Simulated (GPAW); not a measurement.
Here is a GPAW 26.7.0 calculation.

File run.py:

```python
from ase import Atoms
from ase.calculators.mixing import SumCalculator
from ase.filters import FrechetCellFilter
from ase.io import write
from ase.optimize import LBFGS
from dftd3.ase import DFTD3
from gpaw import GPAW, PW

atoms = Atoms(['Zr', 'C'],
              cell=[[0.0, 2.365, 2.365],
                    [2.365, 0.0, 2.365],
                    [2.365, 2.365, 0.0]],
              scaled_positions=[[0.5, 0.5, 0.5],
                                [0.0, 0.0, 0.0]],
              pbc=True)

calc = GPAW(mode=PW(800),
            xc='RPBE',
            kpts={'size': (10, 10, 10), 'gamma': True},
            occupations={'name': 'fermi-dirac', 'width': 0.05},
            nbands=18,
            convergence={'density': 1e-05, 'forces': 0.0001},
            maxiter=150,
            txt='gpaw.txt')
atoms.calc = SumCalculator([calc, DFTD3(method='rpbe', damping='d3bj')])
opt = LBFGS(FrechetCellFilter(atoms), trajectory='relax.traj', logfile='-')
done = opt.run(fmax=0.05, steps=100)
calc.write('gs.gpw')
write('result.traj', atoms)
print('Converged:', done)
print('Cell:', atoms.cell.cellpar().round(4))
print('Volume:', round(atoms.get_volume(), 4))
print(atoms.get_scaled_positions().round(5))
```

Potentials or basis: the program's PAW data sets (release 1.2.1) made for this functional, pw.

Command:

```bash
$ OMP_NUM_THREADS=1 python run.py
```

Question: Predict the relaxed cell.

Answer: a = 3.185 Å, b = 3.185 Å, c = 3.185 Å, α = 60.00°, β = 60.00°, γ = 60.00°.

Question: Estimate the relaxed volume.

Answer: 11.43 Å³/atom.

Question: What does it give for the dispersion energy per atom?

Answer: -2.722 eV.

Question: What does it give for the band gap on the k mesh?

Answer: None (metal or under the smearing width).

Final structure:
```yaml
crystal:
  lattice:
    - [0.00000, 2.25249, 2.25249]
    - [2.25249, 0.00000, 2.25249]
    - [2.25249, 2.25249, 0.00000]
  atoms:
    - { symbol: Zr, position: [0.50000, 0.50000, 0.50000] }
    - { symbol: C, position: [0.00000, 0.00000, 0.00000] }
```

Caveat: the real-space grid changes only in steps as the cell moves; the volume moved by -14 % from the deposited cell, more than functionals usually miss; pairwise dispersion overbinds metals, which lowers pressure and volume.

Time and hardware: the RPBE+D3(BJ) cell relaxation behind this (2 atoms in its input) took 98 s of wall time on one thread of Arm Neoverse V1. The host was shared, so the time is rough.
